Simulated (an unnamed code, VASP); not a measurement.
## Two plane-wave programs on Li

```
CELL_PARAMETERS angstrom
0.00000 2.16683 2.16683
2.16683 0.00000 2.16683
2.16683 2.16683 0.00000
ATOMIC_POSITIONS crystal
Li 0.00000 0.00000 0.00000
```

Alike in both runs: task electric field gradients; functional PBE; k mesh 16 × 16 × 16; occupations fermi-dirac, width 0.08 eV; no spin polarisation.

|  | VASP | unnamed code |
| --- | --- | --- |
| version | VASP 6.6.1 | unnamed code |
| potentials or method | VASP PAW PBE potentials, release 64 (Li_sv) | PAW with the unnamed code's default frozen-core files, scalar-relativistic |
| plane-wave cutoff (eV) | 520 | 420 |
| valence electrons in the cell | 3 | 3 |

```csv
,VASP,unnamed code,unnamed code less VASP
Vzz of the field gradient on the site that differs most (V/Å²),0.0,0.0,0.00
```
